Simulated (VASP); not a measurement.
# Band gap for 8 compounds in the zincblende structure

TB-mBJ, VASP 6.6.1. Cutoff, mesh and other numerical settings are chosen for each system.

| System | Gap, path and mesh (eV) | Direct gap, path and mesh (eV) | Gap on the mesh (eV) | c of the potential (pure number) |
|---|---|---|---|---|
| BN | 5.79 | 10.25 | 5.89 | 1.304 |
| AlN | 4.82 | 5.33 | 4.82 | 1.293 |
| GaN | 2.86 | 2.86 | 2.86 | 1.334 |
| SiC | 2.35 | 5.53 | 2.35 | 1.209 |
| AlAs | 2.16 | 2.97 | 2.26 | 1.182 |
| GaAs | 1.59 | 1.59 | 1.59 | 1.234 |
| GaSb | 0.87 | 0.87 | 0.87 | 1.210 |
| CdTe | 1.92 | 1.92 | 1.92 | 1.245 |

Limits: Spin-orbit coupling is left out, which matters most with heavy elements.

## Input for SiC

INCAR.step1:
```
PREC = Accurate ; ENCUT = 1200
EDIFF = 1E-5 ; ISMEAR = 0
SIGMA = 0.02 ; LREAL = F
LASPH = T ; GGA_COMPAT = F
ALGO = Normal ; NELM = 150
ISIF = 2 ; LWAVE = T
LCHARG = F ; GGA = PE
NBANDS = 11 ; KPAR = 4
```

INCAR.step2:
```
PREC = Accurate ; ENCUT = 1200
EDIFF = 1E-7 ; ISMEAR = 0
SIGMA = 0.02 ; LREAL = F
LASPH = T ; GGA_COMPAT = F
ALGO = Normal ; NELM = 300
ISIF = 0 ; LWAVE = F
LCHARG = F ; ISTART = 1
METAGGA = MBJ ; NBANDS = 11
LMIXTAU = T ; KPAR = 4
```

KPOINTS:
```
Automatic mesh
0
Gamma
  12 12 12
  0 0 0
```

KPOINTS_OPT:
```
path GXWKGLUWLK,UX
4
line-mode
reciprocal
 0.0000000000  0.0000000000  0.0000000000  G
 0.5000000000  0.0000000000  0.5000000000  X

 0.5000000000  0.0000000000  0.5000000000  X
 0.5000000000  0.2500000000  0.7500000000  W

 0.5000000000  0.2500000000  0.7500000000  W
 0.3750000000  0.3750000000  0.7500000000  K

 0.3750000000  0.3750000000  0.7500000000  K
 0.0000000000  0.0000000000  0.0000000000  G

 0.0000000000  0.0000000000  0.0000000000  G
[... 6 lines left out ...]
 0.5000000000  0.2500000000  0.7500000000  W

 0.5000000000  0.2500000000  0.7500000000  W
 0.5000000000  0.5000000000  0.5000000000  L

 0.5000000000  0.5000000000  0.5000000000  L
 0.3750000000  0.3750000000  0.7500000000  K

 0.6250000000  0.2500000000  0.6250000000  U
 0.5000000000  0.0000000000  0.5000000000  X
```

POSCAR:
```
SiC
1.0
    0.0000000000      2.1790000000      2.1790000000
    2.1790000000      0.0000000000      2.1790000000
    2.1790000000      2.1790000000      0.0000000000
Si C
1 1
Direct
    0.0000000000      0.0000000000      0.0000000000
    0.7500000000      0.7500000000      0.7500000000
```

Commands (each step's output is kept before the next begins):
```
cat potpaw_PBE.64/Si/POTCAR potpaw_PBE.64/C/POTCAR > POTCAR
cp INCAR.step1 INCAR
mpirun -np 4 vasp_std > vasp.out
cp INCAR.step2 INCAR
mpirun -np 4 vasp_std > vasp.out
```

Cost: 8 timed runs behind this (inputs of 2 atoms) needed 12 to 48 s of wall time each (median 37 s), on 2 to 4 MPI ranks of various Intel Xeon processors. The hosts were shared, so the times are rough.
